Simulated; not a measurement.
# Te3As2 (Kalgoorlieite) (C2/m): relaxation of cell and atoms with PBE

Aim: the relaxation of cell and atoms of Te3As2 (Kalgoorlieite) with PBE.

All numbers are computed with an electronic-structure code; they aren't measurements. Logs are shortened: lines on timing, memory, paths and dates and some standing lists are left out, and cuts for length are marked.

## (1) The crystal as given

The structure is monoclinic, space group C2/m (No. 12). Conventional cell: a = 14.357 Å, b = 4.020 Å, c = 9.899 Å, α = 90.00°, β = 95.11°, γ = 90.00°. Around Te (site symmetry m) lie 3 As at 2.76 to 2.82 Å. Te (site symmetry m) is surrounded by 3 As at 2.65 to 2.95 Å. Te (site symmetry m) has 3 As at 2.74 to 2.99 Å as nearest neighbours. As (site symmetry m) has 3 Te at 2.65 to 2.74 Å as nearest neighbours. As (site symmetry m) is surrounded by 6 Te at 2.76 to 2.99 Å.

## (2) Relaxation of cell and atoms, PBE, target pressure 20 GPa, at which the enthalpy is minimised

input.yaml

```yaml
crystal:
  lattice:
    - [7.17865, -2.00995, 0.0]
    - [7.17865, 2.00995, 0.0]
    - [-0.8811692412, 0.0, 9.859702925]
  atoms:
    - { symbol: Te, position: [0.6256, 0.6256, 0.9645] }
    - { symbol: Te, position: [0.3744, 0.3744, 0.0355] }
    - { symbol: Te, position: [0.2223, 0.2223, 0.661] }
    - { symbol: Te, position: [0.7777, 0.7777, 0.339] }
    - { symbol: Te, position: [0.9711, 0.9711, 0.7132] }
    - { symbol: Te, position: [0.0289, 0.0289, 0.2868] }
    - { symbol: As, position: [0.3867, 0.3867, 0.5594] }
    - { symbol: As, position: [0.6133, 0.6133, 0.4406] }
    - { symbol: As, position: [0.7974, 0.7974, 0.8592] }
    - { symbol: As, position: [0.2026, 0.2026, 0.1408] }
hamiltonian:
  xc: pbe
  pseudopotentials: { kind: paw }
kpoints:
  mp_grid: { grid: [5, 5, 3] }
scf:
  occupations: { method: fermi_dirac, width: 0.05 }
output:
  forces: true
  stress: true
  eigenvalues: true
  write_density: true
  write_potential: true
  elf: true
  volumetric_format: npy
relax:
  f_tol: 0.01
  max_steps: 40
  cell: { stress_tol: 0.05, p_target: 20.0 }
```

Potentials or basis: built-in PAW.

Command:

```bash
$ dft run input.yaml --threads 4 --pin off --max-ram 11264MiB --backend cpu --events-out ev --progress --plain --runs-dir out
```

Log:

```text
Warning: RAYON_NUM_THREADS=4 ignored (pool sized by the plan → 4); use --threads N
Engine: dft, aarch64-unknown-linux-gnu
Pseudopotentials: kind: paw
Pseudopotential: Te, paw, valence charge 16, recommended cutoff 420 eV (normal), Te.paw
Pseudopotential: As, paw, valence charge 15, recommended cutoff 420 eV (normal), As.paw
Functional definition: PBE
  parameter kappa = 0.804
  parameter beta = 0.06672455060314922
  exchange = pbe_x(kappa = kappa, mu = beta*pi^2/3)
  correlation = pbe_c(beta = beta)
Crystal: 10 atoms, lattice volume = 284.526 Å³
Basis set: ecut = 420 eV, 5571 PW (Γ), exchange–correlation on 100×100×144 points (8 copies of the dense FFT grid, shifted against one another)
Bands: 94, of which v1, the nominal top of the filled ones, is band 78 counted from 1 (77 counted from 0)
Symmetry: 4 space group operations
Space group: C2/m (ITA 12), of the structure as read, at distance tolerance 6.6e-5 Å
k-points: 24 of 75
Non-local potential: Te, projectors of the file, l = 0: 2, l = 1: 2, l = 2: 2, l = 3: 2
Non-local potential: As, projectors of the file, l = 0: 2, l = 1: 2, l = 2: 3, l = 3: 1
PAW form: soft (Blöchl's): semilocal exchange-correlation on the pseudo side does not see the compensation charge
PAW one-centre angular grid: Te, 590 points (default); XC on 64 Gauss nodes
PAW one-centre angular grid: As, 590 points (default); XC on 64 Gauss nodes
Initial density: superposition of atomic densities (neutral atoms: chi_scale 0, normalization atom), corrected by the library's trained network
Initial wavefunctions: pseudopotential atomic-orbital guess
Functional: x = pbe(κ = 0.804, μ = 0.2195149727645171), c = pbe(β = 0.06672455060314922)
SCF iter   1: F=—  HF=-61304.338452 eV  |F-HF|=—  |Δ(HF+E_count)|=         —  Δρ=1.79e-3  dr2=2.09e-2  ethr=1.77e-3  ⟨swp⟩=6.4  Hψ=8671  notcnv=0  defer=38
preconditioner: auto → Resta (q_TF=auto, 2.468 Å⁻¹)  ε∞=4.5  [insulator: Δε(μ)=0.486 eV  Ē_g=8.768 eV  σ=0.050 eV  W_gap=0.98  n_scr=66 (ndim 8)  ℏωp=16.5 eV  f_vac=0.017  D(μ)=0.04/eV (n_scr^D=0)  ε∞_Penn≈4.5]
SCF iter   2: F=—  HF=-61304.333047 eV  |F-HF|=—  |Δ(HF+E_count)|=   5.40e-3  Δρ=9.26e-4  dr2=3.24e-3  ethr=1.34e-5  ⟨swp⟩=2.0  Hψ=3343  notcnv=0  defer=63
SCF iter   3: F=—  HF=-61304.333599 eV  |F-HF|=—  |Δ(HF+E_count)|=   5.52e-4  Δρ=4.53e-4  dr2=8.18e-4  ethr=2.08e-6  ⟨swp⟩=2.0  Hψ=2505  notcnv=0  defer=63
SCF iter   4: F=—  HF=-61304.333845 eV  |F-HF|=—  |Δ(HF+E_count)|=   2.47e-4  Δρ=1.33e-4  dr2=9.48e-5  ethr=5.25e-7  ⟨swp⟩=2.0  Hψ=2668  notcnv=0  defer=63
SCF iter   5: F=—  HF=-61304.333942 eV  |F-HF|=—  |Δ(HF+E_count)|=   9.66e-5  Δρ=4.73e-5  dr2=1.08e-5  ethr=6.08e-8  ⟨swp⟩=2.0  Hψ=2792  notcnv=0  defer=63
SCF iter   6: F=—  HF=-61304.333947 eV  |F-HF|=—  |Δ(HF+E_count)|=   5.30e-6  Δρ=1.76e-5  dr2=1.29e-6  ethr=6.95e-9  ⟨swp⟩=2.0  Hψ=2638  notcnv=0  defer=63
SCF iter   7: F=—  HF=-61304.333948 eV  |F-HF|=—  |Δ(HF+E_count)|=   1.07e-6  Δρ=5.17e-6  dr2=1.81e-7  ethr=8.30e-10  ⟨swp⟩=2.0  Hψ=2810  notcnv=0  defer=63
SCF iter   8: F=-61304.333948 eV  HF=-61304.333948 eV  |F-HF|=1.46e-8  |Δ(HF+E_count)|=   5.56e-8  Δρ=1.84e-6  dr2=2.19e-8  ethr=6.41e-11  ⟨swp⟩=15.7  Hψ=16870  notcnv=0
SCF 1 converged in 8 iterations: F = -61304.333948 eV  dr2 = 2.19e-8
[... 227 lines left out ...]
E sigma→0 (E₀):  -61300.456511 eV
Entropy (-TS):   -0.022676 eV (-2.268 meV/atom)
Fermi energy:    14.450887 eV
--- Per-component energies (eV) ---
  E_band       = -1830.953915
  E_kinetic    = 1524.307477
  E_local      = -11348.197861  (includes V_loc(G=0)·N_el)
  E_nonlocal   = -4544.287054
  E_hartree    = 7421.480147
  E_xc         = -1079.157577
  E_vxc        = -963.855294  (∫ρ·V_xc dr)
  E_paw        = -35309.558982  (= ΣΔE_a)
  E_vpaw       = -1341.880665  (= ΣTr[D̂ρ^β])
  E_aug_tail   = -0.001043  (compensation charges beyond the density's cutoff)
  E_ewald      = -17965.030279
  E_smearing   = -0.022676  (= −TS)
  E_closure    = 0.000000  (closes the sum)
  Σ components = -61300.467849   (vs F -61300.467849, Δ=0.00e0)
--- Forces (eV/Å), atoms counted from 1 ---
  atom   1  Te     0.00373691    -0.00000000    -0.00423710
  atom   2  Te    -0.00373691     0.00000000     0.00423710
  atom   3  Te    -0.00325531     0.00000000    -0.00112983
  atom   4  Te     0.00325531    -0.00000000     0.00112983
  atom   5  Te    -0.00314760    -0.00000000    -0.00027080
  atom   6  Te     0.00314760     0.00000000     0.00027080
  atom   7  As     0.00332508    -0.00000000     0.00227610
  atom   8  As    -0.00332508     0.00000000    -0.00227610
  atom   9  As     0.00585812     0.00000000     0.00358762
  atom  10  As    -0.00585812    -0.00000000    -0.00358762
  max |Σ_I F_I| component: 8.67e-19 eV/Å
--- Stress (GPa, compression-positive) ---
       19.979715       0.000000       0.005616
        0.000000      19.954519      -0.000000
        0.005616      -0.000000      19.958006
  P = ⅓ Tr σ = 19.9641 GPa (199.641 kbar)
--- Band table (eV; the first three rows and the last of 24) ---
  k-point 0: bands = ["-23.2419", "-23.2411", "-23.2398", "-23.2311", "-23.2298", "-23.2270", "-23.2264", "-23.2232", "-23.2120", "-23.2097", "-23.2088", "-23.2068", "-23.2025", "-23.1988", "-23.1935", "-23.1922", "-23.1884", "-23.1864", "-23.1848", "-23.1815", "-23.1780", "-23.1777", "-23.1771", "-23.1739", "-23.1706", "-23.1681", "-23.1556", "-23.1520", "-23.1457", "-23.1452", "-21.9495", "-21.9469", "-21.9450", "-21.9444", "-21.9403", "-21.9384", "-21.9356", "-21.9337", "-21.9325", "-21.9313", "-21.9255", "-21.9254", "-21.9238", "-21.9200", "-21.9176", "-21.9167", "-21.9036", "-21.9016", "-21.9009", "-21.9009", "-1.5850", "0.3200", "0.3705", "1.4013", "1.5323", "1.9367", "3.4811", "3.6475", "5.4833", "5.7228", "6.5283", "9.7437", "9.7557", "10.2400", "10.5527", "10.6539", "10.6775", "11.3635", "11.7411", "11.9014", "11.9269", "12.0643", "12.4674", "12.6345", "13.0783", "13.5169", "13.6127", "14.1785", "14.4368", "15.4777", "15.8760", "15.9218", "16.0757", "16.5483", "16.6148", "17.1884", "17.5331", "17.6186", "17.6559", "17.6775", "18.2795", "18.4957", "19.7182", "19.7611"]
  k-point 1: bands = ["-23.2418", "-23.2411", "-23.2394", "-23.2309", "-23.2309", "-23.2273", "-23.2260", "-23.2231", "-23.2122", "-23.2101", "-23.2081", "-23.2067", "-23.2019", "-23.2007", "-23.1927", "-23.1922", "-23.1878", "-23.1861", "-23.1853", "-23.1811", "-23.1785", "-23.1767", "-23.1765", "-23.1738", "-23.1710", "-23.1696", "-23.1556", "-23.1521", "-23.1457", "-23.1450", "-21.9495", "-21.9469", "-21.9451", "-21.9444", "-21.9403", "-21.9384", "-21.9356", "-21.9337", "-21.9325", "-21.9312", "-21.9255", "-21.9254", "-21.9237", "-21.9200", "-21.9176", "-21.9167", "-21.9036", "-21.9016", "-21.9009", "-21.9009", "-1.3674", "-0.7036", "1.3594", "1.6574", "1.7227", "1.9165", "2.7434", "3.7595", "4.5824", "6.8977", "7.1882", "8.4042", "8.7116", "10.4306", "10.7824", "10.8220", "11.0078", "11.1445", "11.6285", "11.8994", "12.0715", "12.3323", "12.7324", "13.1370", "13.3014", "13.8271", "14.1516", "14.7241", "14.7712", "15.1821", "15.2547", "15.8677", "16.2884", "16.3127", "16.5785", "16.6512", "16.6812", "17.4714", "17.5083", "17.7814", "18.0154", "18.6552", "18.7238", "19.7622"]
  k-point 2: bands = ["-23.2413", "-23.2406", "-23.2392", "-23.2321", "-23.2287", "-23.2283", "-23.2266", "-23.2229", "-23.2134", "-23.2094", "-23.2078", "-23.2035", "-23.2028", "-23.1964", "-23.1931", "-23.1922", "-23.1886", "-23.1832", "-23.1819", "-23.1805", "-23.1792", "-23.1774", "-23.1750", "-23.1747", "-23.1738", "-23.1651", "-23.1553", "-23.1535", "-23.1474", "-23.1428", "-21.9491", "-21.9471", "-21.9465", "-21.9458", "-21.9400", "-21.9383", "-21.9353", "-21.9341", "-21.9333", "-21.9327", "-21.9260", "-21.9234", "-21.9233", "-21.9201", "-21.9184", "-21.9162", "-21.9027", "-21.9019", "-21.9013", "-21.9005", "-1.1565", "0.6797", "0.7168", "1.3609", "2.1901", "2.3303", "3.1978", "3.7501", "4.9777", "5.3873", "6.9986", "8.4786", "8.5815", "9.1425", "9.3478", "9.5015", "10.0622", "10.3156", "11.4064", "11.4335", "11.8531", "12.2456", "12.3463", "12.6164", "13.0591", "13.6002", "13.8003", "14.4850", "15.1916", "15.2971", "15.5595", "15.7869", "16.0674", "16.4473", "16.7999", "16.9281", "17.3236", "18.1105", "18.3138", "18.5203", "19.0975", "19.2125", "19.4559", "19.8982"]
  k-point 23: bands = ["-23.2413", "-23.2405", "-23.2385", "-23.2311", "-23.2293", "-23.2280", "-23.2259", "-23.2231", "-23.2142", "-23.2095", "-23.2079", "-23.2058", "-23.2008", "-23.1981", "-23.1943", "-23.1915", "-23.1883", "-23.1836", "-23.1817", "-23.1805", "-23.1783", "-23.1766", "-23.1755", "-23.1747", "-23.1726", "-23.1660", "-23.1553", "-23.1537", "-23.1474", "-23.1429", "-21.9491", "-21.9471", "-21.9465", "-21.9459", "-21.9399", "-21.9385", "-21.9352", "-21.9341", "-21.9329", "-21.9326", "-21.9261", "-21.9236", "-21.9233", "-21.9208", "-21.9184", "-21.9155", "-21.9021", "-21.9017", "-21.9016", "-21.9012", "-0.3671", "-0.1006", "0.3369", "0.5976", "2.4933", "2.7090", "3.6639", "3.8499", "5.1829", "5.8179", "8.1602", "8.3356", "8.3695", "8.6318", "9.0999", "9.4004", "10.2229", "10.4790", "10.7027", "10.9802", "11.4176", "11.8833", "12.0509", "12.3319", "12.6386", "13.0048", "13.2103", "13.7307", "14.5965", "15.7639", "16.7021", "16.7249", "16.7780", "16.9334", "17.1095", "17.4777", "17.8070", "18.1519", "18.4118", "18.6882", "19.3300", "19.6039", "20.1951", "20.4977"]
--- Relaxed structure (17 steps of the walk, 15 accepted, 1 SCFs on fresh bases) ---
  F+E_penalty+E_count = -61300.46784908 eV   max|allowed force component| = 5.858e-3 eV/Å   (the final SCF, on the basis selected at the relaxed cell)
  cell:  # Å, volume = 214.5253 Å³
    - [6.783233771393899, -1.8763531860540077, 0.21984380592801922]
    - [6.783233771393899, 1.8763531860540077, 0.21984380592801922]
    - [-0.5306822785439814, 0.0, 8.410270353888738]
  atoms:
    - { symbol: Te, position: [0.5949613602622702, 0.5949613602622702, 0.9212496893349248] }
    - { symbol: Te, position: [0.40503863973772986, 0.40503863973772986, 0.07875031066507517] }
    - { symbol: Te, position: [0.2263351474596096, 0.2263351474596096, 0.6824919356154502] }
    - { symbol: Te, position: [0.7736648525403906, 0.7736648525403906, 0.3175080643845498] }
    - { symbol: Te, position: [0.9726526096144055, 0.9726526096144055, 0.6983061426719547] }
    - { symbol: Te, position: [0.027347390385594507, 0.027347390385594507, 0.3016938573280451] }
    - { symbol: As, position: [0.3821369708376676, 0.3821369708376676, 0.5041950469196931] }
    - { symbol: As, position: [0.6178630291623325, 0.6178630291623325, 0.49580495308030686] }
    - { symbol: As, position: [0.8176357549380695, 0.8176357549380695, 0.8860246012377229] }
    - { symbol: As, position: [0.1823642450619304, 0.1823642450619304, 0.11397539876227701] }
```

Run time: 4.2 min. Hardware: 4 threads of Arm Neoverse V1, shared host; peak memory 1.2 GiB.

What came out:

```
Free energy                                            : -61300.4678 eV
Relaxed volume                                         : 21.45 Å³/atom
Relaxed cell                                           : a = 7.041 Å, b = 7.041 Å, c = 8.427 Å, α = 91.69°, β = 91.69°, γ = 30.91°
Space group after relaxing (to 0.05 Å)                 : C2/m (No. 12)
Energy change on relaxing (the enthalpy is what falls) : +386.6 meV/atom
Ionic steps                                            : 16
Pressure after relaxing                                : 20.0 GPa
Largest force after relaxing                           : 0.007 eV/Å
Band gap on the k mesh                                 : none (metal or under the smearing width)
```

Forces in eV/Å, atoms in the order of the input:
```
Te   0.004  0.000 -0.004
Te  -0.004  0.000  0.004
Te  -0.003  0.000 -0.001
Te   0.003  0.000  0.001
Te  -0.003  0.000  0.000
Te   0.003  0.000  0.000
As   0.003  0.000  0.002
As  -0.003  0.000 -0.002
As   0.006  0.000  0.004
As  -0.006  0.000 -0.004
```

Step by step:
```csv
step,energy change (eV),largest force (eV/Å),volume (Å³)
1,0.0000,0.2331,284.53
2,1.4033,0.9260,245.61
3,3.5552,0.9268,219.24
4,3.5041,0.4629,218.56
5,3.5199,0.1753,218.00
6,3.4967,0.0868,218.06
7,3.5006,0.0503,217.96
8,3.5236,0.0479,217.74
9,3.7608,0.2030,215.51
10,3.8061,0.0765,215.00
11,3.8566,0.0828,214.57
12,3.8716,0.0687,214.43
13,3.8550,0.0257,214.54
14,3.8790,0.0161,214.35
15,3.8571,0.0068,214.53
16,3.8661,0.0069,214.53
```

Final structure:
```
CELL_PARAMETERS angstrom
6.78323 -1.87635 0.21984
6.78323 1.87635 0.21984
-0.53068 0.00000 8.41027
ATOMIC_POSITIONS crystal
Te 0.59496 0.59496 0.92125
Te 0.40504 0.40504 0.07875
Te 0.22634 0.22634 0.68249
Te 0.77366 0.77366 0.31751
Te 0.97265 0.97265 0.69831
Te 0.02735 0.02735 0.30169
As 0.38214 0.38214 0.50420
As 0.61786 0.61786 0.49580
As 0.81764 0.81764 0.88602
As 0.18236 0.18236 0.11398
```

Levels at points of the mesh, in eV from the Fermi level:
```
           k point  band 74  band 75  band 76  band 77  band 78  band 79  band 80  band 81  band 82  band 83
(0.00, 0.00, 0.00)    -1.82    -1.37    -0.93    -0.84    -0.27    -0.01     1.03     1.43     1.47     1.62
```

Caveat: the volume moved by over 15 %; the plane-wave basis is chosen anew once the cell has moved, so the energies of steps on either side of that aren't comparable. The run has no spin-orbit coupling, so splittings on Te are missing.
